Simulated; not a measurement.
**La2PdO4: single run**

The input file (plane waves):

```yaml
crystal:
  lattice:
    - [0.0, 4.06098, 0.0]
    - [4.06098, 0.0, 0.0]
    - [2.03049, 2.03049, -6.319306]
  atoms:
    - { symbol: La, position: [0.351, 0.351, 0.298] }
    - { symbol: La, position: [0.649, 0.649, 0.702] }
    - { symbol: Pd, position: [0.0, 0.0, 0.0] }
    - { symbol: O, position: [0.5, 0.0, 0.0] }
    - { symbol: O, position: [0.0, 0.5, 0.0] }
    - { symbol: O, position: [0.75, 0.25, 0.5] }
    - { symbol: O, position: [0.25, 0.75, 0.5] }
  symmetry: { tolerance: 0.0003 }
kpoints:
  mp_grid: { grid: [5, 5, 5], shift: [0, 0, 0] }
magnetization:
  spin_polarized: false
scf:
  occupations: { method: fermi_dirac }
hamiltonian:
  pseudopotentials: { kind: paw }
  xc: pbe
  hubbard: { sites: [{ species: Pd, l: d, u_eff: 3.0 }], double_counting: fll }
basis:
  ecutwfc: 420
output:
  forces: true
  stress: true
  eigenvalues: true
```

The command:

```bash
dft run input.yaml --threads 1 --pin off --max-ram 2560MiB --backend cpu --events-out ev --progress --plain --runs-dir out
```

Origin of the cell: a database entry, scaled a little.

The smearing width isn't typed, so it takes its default of 0.1 eV.

Output (shortened):

```
La: projections on atomic orbitals take those of the free atom [Kr 4d10] 4f0 5s2 5p6 5d1 6s2, of charge +0.00 (hamiltonian.pseudopotentials.projection_atoms); the dataset's partial waves leav […]
Pd: projections on atomic orbitals take those of the free atom [Ar 3d10] 4s2 4p6 4d10, of charge +0.00 (hamiltonian.pseudopotentials.projection_atoms); the dataset's partial waves leave at mo […]
O: projections on atomic orbitals take those of the free atom [He] 2s2 2p4, of charge +0.00 (hamiltonian.pseudopotentials.projection_atoms); the dataset's partial waves leave at most 1.9e-8 o […]
Pseudopotentials: kind: paw
Pseudopotential: La, paw, valence charge 11, recommended cutoff 420 eV (normal), La.paw
Pseudopotential: Pd, paw, valence charge 18, recommended cutoff 420 eV (normal), Pd.paw
Pseudopotential: O, paw, valence charge 6, recommended cutoff 420 eV (normal), O.paw
Functional definition: PBE
  exchange = pbe_x(kappa = kappa, mu = beta*pi^2/3)
  correlation = pbe_c(beta = beta)
Crystal: 7 atoms, lattice volume = 104.215 Å³
Basis set: ecut = 420 eV, 2009 PW (Γ), exchange–correlation on 60×60×96 points (8 copies of the dense FFT grid, shifted against one another)
[… 10 lines left out …]
Initial density: superposition of atomic densities (chi_scale 0.1, normalization cell, long waves of neutral atoms under a Hubbard term (reshape's long-wave potential 0.04 eV rms, cloud 2.73 Å wide))
Functional: x = pbe(κ = 0.804, μ = 0.219515), c = pbe(β = 0.066725)
SCF iter   1: F=—  HF=-21759.161235 eV  Δρ=3.11e-1  dr2=2.30e2  defer=25
SCF iter   2: F=—  HF=-21756.164351 eV  Δρ=1.64e-1  dr2=2.43e1  defer=35
SCF iter   3: F=—  HF=-21751.247227 eV  Δρ=8.41e-2  dr2=5.97e0  defer=408
SCF iter   4: F=—  HF=-21750.079587 eV  Δρ=4.04e-2  dr2=1.54e0  defer=408
SCF iter   5: F=—  HF=-21749.731910 eV  Δρ=1.48e-2  dr2=1.76e-1  defer=400
SCF iter   6: F=—  HF=-21749.720899 eV  Δρ=5.31e-3  dr2=2.24e-2  defer=400
SCF iter   7: F=—  HF=-21749.722422 eV  Δρ=2.54e-3  dr2=6.03e-3  defer=399
SCF iter   8: F=—  HF=-21749.722468 eV  Δρ=4.95e-4  dr2=3.46e-4  defer=399
SCF iter   9: F=—  HF=-21749.722711 eV  Δρ=2.96e-4  dr2=1.01e-4  defer=399
SCF iter  10: F=—  HF=-21749.722703 eV  Δρ=3.97e-5  dr2=2.04e-6  defer=399
SCF iter  11: F=—  HF=-21749.722702 eV  Δρ=5.62e-6  dr2=4.76e-8
SCF iter  12: F=-21749.722702 eV  HF=-21749.722702 eV  Δρ=1.23e-6  dr2=1.70e-9
SCF 1 converged in 12 iterations: F = -21749.722702 eV  dr2 = 1.70e-9
SCF converged after 12 iterations
Free energy (F): -21749.722702 eV
Harris-Foulkes:  -21749.722702 eV  (|F-HF|=3.35e-10)
Internal energy: -21749.684413 eV  (E = F + TS)
E sigma→0 (E₀):  -21749.703557 eV
Entropy (-TS):   -0.038289 eV (-5.470 meV/atom)
Fermi energy:    11.114669 eV
--- Per-component energies (eV) ---
  E_band       = -252.249382
  E_kinetic    = 1599.221378
  E_local      = -4675.496968  (includes V_loc(G=0)·N_el)
  E_nonlocal   = 603.450761
  E_hartree    = 1858.801112
  E_xc         = -744.326164
  E_vxc        = -885.727895  (∫ρ·V_xc dr)
  E_hubbard    = 1.038147  (on-site DFT+U / exact-exchange correction)
  E_vhub       = -11.090664  (the Hubbard potential's part of the band-sum identity)
  E_paw        = -15216.286295  (= ΣΔE_a)
  E_vpaw       = -600.217843  (= ΣTr[D̂ρ^β])
  E_aug_tail   = 0.009925  (compensation charges beyond the density's cutoff)
  E_ewald      = -5176.096306
  E_smearing   = -0.038289  (= −TS)
  Σ components = -21749.722702   (vs F -21749.722702, Δ=0.00e0)
--- Forces (eV/Å), atoms counted from 1 ---
  atom   1  La     0.000000     0.000000    -0.491794
  atom   2  La    -0.000000     0.000000     0.491794
  atom   3  Pd     0.000000     0.000000     0.000000
  atom   4  O      0.000000     0.000000     0.000000
  atom   5  O      0.000000    -0.000000    -0.000000
  atom   6  O      0.000000     0.000000    -0.000000
  atom   7  O     -0.000000    -0.000000     0.000000
  max |Σ_I F_I| component: 2.78e-17 eV/Å
--- Stress (GPa, compression-positive) ---
        2.779045       0.000000      -0.000000
        0.000000       2.779045      -0.000000
       -0.000000      -0.000000       0.526099
  P = ⅓ Tr σ = 2.0281 GPa (20.281 kbar)
Occupation matrices written to <dir>
```

Caveats: no spin, though holes on the anions or broken bonds may carry moments; no spin-orbit coupling, though heavy elements are present; the k mesh is coarse if the cell is a metal.

Time: 14 s on 1 thread of AMD EPYC 7R43 64-Core Processor (Zen 3) (shared host), peak memory 0.54 GiB, from the program's own first density.
